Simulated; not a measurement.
Structures of ZrAl$_{3}$: which is lowest?

Plane-wave DFT with scalar-relativistic PAW potentials, cutoff 420 eV, Γ-centred meshes chosen by cell and gap, Gaussian smearing with energies taken to zero width. Every cell was relaxed (cell and atoms) in a run of its own, within the symmetry of its start. Functional: PBEsol.

Relaxed structures (starts from databases or built by putting these elements on another compound's sites):
A. I4/mmm, 8 atoms in the computed cell, a = 3.987 Å, c = 17.163 Å; sites (symmetry × multiplicity) Zr 4mm × 4, Al -4m2 × 4 + 4mm × 4 + mmm. × 4; start: database
B. Pm-3m, 4 atoms in the computed cell, a = 4.071 Å; sites (symmetry × multiplicity) Zr m-3m × 1, Al 4/mm.m × 3; start: built

Problem. Rank them by energy. Could pressure change the order?

Solution.
| structure | group | E − E(lowest) (meV/atom) | V (Å³/atom) | gap on mesh (eV) |
| --- | --- | --- | --- | --- |
| A | I4/mmm | 0.0 | 17.05 | 0.00 |
| B | Pm-3m | 24.0 | 16.86 | 0.00 |

A is lowest, 24 meV/atom under B. The two lowest differ in volume by under 3 %, too little for a first-order estimate of what pressure does to that pair (other pairs aren't weighed here); with rigid cells even 3 % in favour of the higher one would need about 8 GPa. Other structures may lie lower than all of these, and vibrations aren't counted.

Cost: of two timed runs behind this (PBEsol cell relaxation; inputs of 4 to 8 atoms), the shorter took 5.2 s of wall time and the longer 70 s, on 1 to 4 threads of AMD EPYC 9R45 (Zen 5) or Arm Neoverse V1. Launch command of the longer: `dft run input.yaml --threads 4 --pin off --max-ram 8192MiB --backend cpu --events-out ev --progress --plain --runs-dir out`. The hosts were shared, and the program was a development build.
